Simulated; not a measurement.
# How much do the gradients of GaN with Gd replacing Ga depend on the method?

Cell: a supercell of GaN (wurtzite type, P6_3mc) built from a COD entry, with the ions relaxed around the defect (PBE).

Space group P3m1 (No. 156); a = 6.3600, c = 10.3320 Å, γ = 120.00°.

| site | Wyckoff | site symmetry | x | y | z |
| --- | --- | --- | --- | --- | --- |
| Gd | 1a | 3m. | 0.0000 | 0.0000 | 0.0052 |
| Ga2 | 1a | 3m. | 0.0000 | 0.0000 | 0.4979 |
| Ga3 | 3d | .m. | 0.0038 | 0.5019 | 0.9971 |
| Ga4 | 3d | .m. | 0.9969 | 0.4984 | 0.5000 |
| Ga9 | 3d | .m. | 0.1694 | 0.8306 | 0.2564 |
| Ga10 | 3d | .m. | 0.1691 | 0.8309 | 0.7435 |
| Ga15 | 1c | 3m. | 0.6667 | 0.3333 | 0.2469 |
| Ga16 | 1c | 3m. | 0.6667 | 0.3333 | 0.7503 |
| N17 | 1a | 3m. | 0.0000 | 0.0000 | 0.2175 |
| N18 | 1a | 3m. | 0.0000 | 0.0000 | 0.6882 |
| N19 | 3d | .m. | 0.0016 | 0.5008 | 0.1870 |
| N20 | 3d | .m. | 0.9956 | 0.4978 | 0.6856 |
| N25 | 3d | .m. | 0.1686 | 0.8314 | 0.4428 |
| N26 | 3d | .m. | 0.1802 | 0.8198 | 0.9276 |
| N31 | 1c | 3m. | 0.6667 | 0.3333 | 0.4345 |
| N32 | 1c | 3m. | 0.6667 | 0.3333 | 0.9393 |

One atom of each set is listed.

First run. Method: Kohn–Sham DFT, PBE, plane waves and PAW, scalar-relativistic, collinear spin, 420 eV cutoff, Γ-centred 4×4×2 k-points, Fermi–Dirac smearing 0.01 eV. Start moments as typed (μB): 7 on each Gd, none on the rest.

```csv
site,V_zz (10²¹ V/m²),η,m (μB)
Gd,-7.82,0.00,6.68
Ga2,1.80,0.00,0.00
Ga3,3.40,0.58,0.00
Ga4,-0.47,0.03,0.00
Ga9,2.07,0.91,0.00
Ga10,1.24,0.22,0.00
Ga15,0.20,0.00,0.00
Ga16,0.64,0.00,0.00
N17,-5.86,0.00,-0.01
N18,-0.039,0.00,0.01
N19,0.40,0.77,0.00
N20,-0.42,0.73,0.00
N25,-0.98,0.22,0.00
N26,-5.65,0.01,-0.02
```

Second run. The same atoms and settings, except that the functional is r2SCAN and the cutoff is 500 eV.

Task: What does the second run give?

Result: 

```tsv
site	V_zz	η	change of V_zz	m (μB)
Gd	-8.47	0.00	-0.65	6.76
Ga2	1.91	0.00	+0.11	0.00
Ga3	3.47	0.54	+0.07	0.00
Ga4	-0.45	0.05	+0.02	0.00
Ga9	2.09	0.88	+0.02	0.00
Ga10	1.25	0.25	+0.01	0.00
Ga15	0.23	0.00	+0.03	0.00
Ga16	0.68	0.00	+0.04	0.00
N17	-6.00	0.00	-0.14	-0.02
N18	-0.013	0.00	+0.03	0.00
N19	0.40	0.86	0.00	0.00
N20	-0.43	0.76	-0.01	0.00
N25	-1.03	0.22	-0.05	0.00
N26	-5.78	0.00	-0.13	-0.02
```

The largest change of V_zz is on Gd, from -7.82 to -8.47. In per cent, |V_zz| changes by +8 on Gd, +1 to +7 on Ga, +2 to +5 on N (all sites that start above 0.5). The table leaves out 2 of the 16 sites, with |V_zz| up to 0.17; their tensors move by 0.01 at most along any direction. The statements above cover all sites.

The defect repeats with the cell of 32 atoms, so it feels its images: sites between two images don't show the values beside a lone defect, and zeros or small values of η there can come from the images' arrangement. Ga and N carry a gradient in the pure host already, so the values there aren't the defect's effect alone. Without spin–orbit coupling the gradients at and beside Gd can be off by some per cent, at some sites by more.
For the first run: The centre was started off its lattice site, so that it could distort. The cell keeps the host's lattice, where the PBE pressure is 14 GPa.
For the second run: The program didn't check the stability of this electronic state in full, so a lower one may lie near. The cell keeps the host's lattice, where the r2SCAN pressure is 8 GPa.

Cost: of two timed runs behind this (inputs of 32 atoms), the shorter took 2.1 min of wall time and the longer 10 min, on 4 threads of Arm Neoverse V2 or Intel Xeon at 2.5 GHz (Skylake/Cascade Lake). Launch command: `dft run input.yaml --threads 4 --pin off --max-ram 10240MiB --backend cpu --events-out ev --progress --plain --runs-dir out`. The machines were shared, so the times are rough. The program was a development build.
